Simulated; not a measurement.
**Two inputs for Cs3H5Pt**

Cell: a computed structure from the Materials Project (it need not be an observed phase).

```cif
data_Cs3H5Pt
_symmetry_space_group_name_H-M 'P4/mbm'
_symmetry_Int_Tables_number 127
_cell_length_a 8.1638
_cell_length_b 8.1638
_cell_length_c 6.2468
_cell_angle_alpha 90.000
_cell_angle_beta 90.000
_cell_angle_gamma 90.000
loop_
_atom_site_label
_atom_site_type_symbol
_atom_site_symmetry_multiplicity
_atom_site_Wyckoff_symbol
_atom_site_fract_x
_atom_site_fract_y
_atom_site_fract_z
Cs1 Cs 2 a 0.5000 0.5000 0.0000
Cs3 Cs 4 h 0.1845 0.6845 0.5000
H7 H 2 b 0.5000 0.5000 0.5000
H9 H 8 k 0.6021 0.1021 0.8150
Pt Pt 2 d 0.5000 0.0000 0.0000
```

One atom of each set is listed.

Reference run. The numbers come from a DFT calculation (PBE, plane waves and PAW, scalar-relativistic, 420 eV cutoff, Γ-centred 4×4×6 k-points, Fermi–Dirac smearing 0.05 eV).

(1) The input is changed as follows: `accuracy`: not typed → high; `hamiltonian.hubbard`: not typed → {sites: [{species: Pt, l: d, u_eff: 5.0}], double_counting: fll}. What happens to V_zz (10²¹ V/m²) and η?

## Answers

(1) 

```
site  V_zz reference  η reference  V_zz changed  η changed
 Cs1           -2.45         0.00         -2.25       0.00
 Cs3           -3.88         0.55         -3.58       0.59
  H7          -0.028         0.00        -0.028       0.00
  H9            1.28         0.04          1.24       0.04
  Pt            63.7         0.06          59.9       0.07
```

The largest change of V_zz is on Pt, from 63.7 to 59.9. In per cent, |V_zz| changes by -8 on Cs, -4 on H, -6 on Pt (all sites that start above 0.5). SCF iterations: 7 and 12.

On the reference run: Spin–orbit coupling is left out, which by the program's warning shifts gradients at and beside heavy atoms such as Pt by some per cent, and by up to a factor of two.

Time and hardware: of two timed runs behind this (inputs of 18 atoms), the shorter took 66 s of wall time and the longer 99 s, on one thread of Arm Neoverse V2. Launch command: `dft run input.yaml --threads 1 --pin off --max-ram 2560MiB --backend cpu --events-out ev --progress --plain --runs-dir out`. The hosts were shared with other jobs. The program was a development build.
